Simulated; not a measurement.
## A vibration from a frozen displacement in YN

The calculation used DFT PBE, scalar-relativistic, plane waves, PAW. Cutoff 420 eV, Γ-centred 12×12×12 k-points, Gaussian smearing of 0.03 eV. No spin polarisation. Energies are free energies at this smearing, counted from the undisturbed cell; pressure is positive in compression.

Reference structure (as given, not relaxed at this level; it stands at 2.9 GPa):

```xyz
2
Lattice="0.0000 2.4385 2.4385 2.4385 0.0000 2.4385 2.4385 2.4385 0.0000" Properties=species:S:1:pos:R:3 pbc="T T T"
Y     0.0000    0.0000    0.0000
N     2.4385    2.4385    2.4385
```

Every N atom is moved by x along the Cartesian unit vector (0.000, 1.000, 0.000); the cell and all other atoms stay fixed. The cell's volume is 29.00 Å³; the moved atoms weigh 14.007 u together and the others 88.906 u. Some rows repeat others by symmetry and weren't run.

| x (Å) | ΔE (meV/cell) | total force on the moved atoms along the move (eV/Å) | pressure (GPa) |
| --- | --- | --- | --- |
| -0.2000 | 58.10 | 0.7776 | 4.6998 |
| -0.1750 | 40.77 | 0.6121 | 4.2245 |
| -0.1500 | 27.32 | 0.4679 | 3.8342 |
| -0.1250 | 17.20 | 0.3443 | 3.5231 |
| -0.1000 | 9.94 | 0.2404 | 3.2852 |
| -0.0750 | 5.03 | 0.1555 | 3.1145 |
| -0.0500 | 2.01 | 0.0885 | 3.0041 |
| -0.0250 | 0.46 | 0.0382 | 2.9461 |
| 0.0000 | 0.00 | 0.0000 | 2.9293 |
| 0.0250 | 0.46 | -0.0382 | 2.9461 |
| 0.0500 | 2.01 | -0.0885 | 3.0041 |
| 0.0750 | 5.03 | -0.1555 | 3.1145 |
| 0.1000 | 9.94 | -0.2404 | 3.2852 |
| 0.1250 | 17.20 | -0.3443 | 3.5231 |
| 0.1500 | 27.32 | -0.4679 | 3.8342 |
| 0.1750 | 40.77 | -0.6121 | 4.2245 |
| 0.2000 | 58.10 | -0.7776 | 4.6998 |

Q: What frequency belongs to this motion?

A: The force constant is k = −dF/dx = 1.528 eV/Å², from the parabola through x = -0.0250, 0 and 0.0250. In every cell the moved atoms swing against the rest, so the mass is μ = m₁m₂/(m₁ + m₂) = 12.101 u, and ν̃ = 521.5 cm⁻¹ × √(|k|/μ) = 185 cm⁻¹, at this cell's pressure of 2.9 GPa. To first order in x, and within 1 %, the force on every atom lies along the move and, within each of the two groups, in proportion to the atom's mass, so this is itself a mode at the zone centre of this cell, taken without macroscopic field (the transverse frequency in a polar insulator).

Q: How far does the harmonic law reach?

A: At x = -0.200 Å, kx²/2 = 30.56 meV against the computed 58.10 meV (+90.1 %): the well stiffens in this direction at large amplitude.

Q: The pressure changes with x². What does that say about the frequency under compression?

A: With E = k(V)x²/2, k ∝ V^(−2γ) and x scaling with the cell as V^(1/3), P − P0 = −∂E/∂V = (2γ − 2/3) ΔE/V. At x = 0.0500 Å, V(P − P0) = 29.00 × 0.07483 / 160.2 eV = 13.54 meV and ΔE = 2.01 meV, so γ = 1/3 + V(P − P0)/(2ΔE) = 3.70. This is the Grüneisen parameter of the motion under uniform scaling of the cell: shrinking the cell evenly by 1 % in volume raises the frequency by about 3.70 %.

Cost: 9 of the runs behind this (PBE single point; inputs of 2 atoms) took 2.5 to 7.3 s of wall time each (median 5.3 s), on one thread of Arm Neoverse V1. Launch command: `dft run input.yaml --threads 1 --pin off --max-ram 2560MiB --backend cpu --events-out ev --progress --plain --runs-dir out`. The hosts were shared with other jobs. The program was a development build.
